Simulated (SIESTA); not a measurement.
ZnCdSe2 under changes of volume

One of the cells (25.676 Å³/atom); the others are scaled copies at fixed shape and fractional positions:

```
CELL_PARAMETERS angstrom
4.15045 0.00000 0.00000
0.00000 4.15045 0.00000
0.00000 0.00000 5.96197
ATOMIC_POSITIONS crystal
Cd 0.00000 0.00000 0.00000
Se 0.50000 0.00000 0.27392
Se 0.00000 0.50000 0.72608
Zn 0.50000 0.50000 0.50000
```

The cell comes from a database or a generator and needn't be the stable form of this composition.

| Quantity | Value |
| --- | --- |
| Program | SIESTA 5.4.2 |
| Functional | LDA |
| Potentials or basis | PseudoDojo 0.4 standard (LDA files) |
| Basis | DZP (energy shift 0.003 Ry; two zetas on semicore shells) |
| Grid cutoff | 800 Ry |
| Energy shift | 0.003 Ry |
| k mesh | 7 × 7 × 5 |
| Occupations | fermi-dirac, width 0.05 eV |
| Spin | no spin polarisation |

```csv
volume (Å³/atom),energy over the lowest point (meV/atom),pressure (GPa),gap on the mesh (eV),largest force (eV/Å)
24.135,?,?,?,?
24.649,0.00,-0.6,0.89,0.130
25.162,4.03,-1.9,0.81,0.139
25.676,11.83,-3.0,0.73,0.147
26.189,22.94,-3.9,0.66,0.152
26.703,36.96,-4.8,0.59,0.158
27.216,53.56,-5.5,0.53,0.161
```

Task: What does the run at 24.135 Å³/atom give?

Result: Energy over the lowest point 0.23 meV/atom; pressure 0.8 GPa; gap on the mesh 0.97 eV; largest force 0.121 eV/Å.

Worked out: A Birch-Murnaghan fit of order 3 (a polynomial in V^(-2/3)) to the other rows has its minimum at 24.41 Å³/atom, just outside them, with B0 = V·E''(V) = 67 GPa and B' = 4.9 at fixed shape and positions, which overstates the stiffness. It gives 0.22 meV/atom at 24.135 Å³/atom, against the run's 0.23, and -dE/dV = 0.8 GPa, against 0.8. 

Energies are extrapolated to zero smearing.

Caveats: short orbitals over semicore shells can move pressures by several GPa; the valence orbitals were made in a potential fitted to the semicore shell under them, which widens gaps by tenths of an eV or more; an odd mesh through Γ misses points on the zone boundary, where band edges often lie; the basis of atomic orbitals isn't converged, which shifts pressures, moduli and gaps. Spin-orbit coupling on Cd, Se is left out.

Timing: 7 timed runs behind this (LDA single point; inputs of 4 atoms) needed 60 to 65 s of wall time each (median 62 s), on one thread of Arm Neoverse V1. Launch command of the longest: `siesta < ZnCdSe2.fdf > ZnCdSe2.out 2>&1`. The hosts were shared with other jobs.
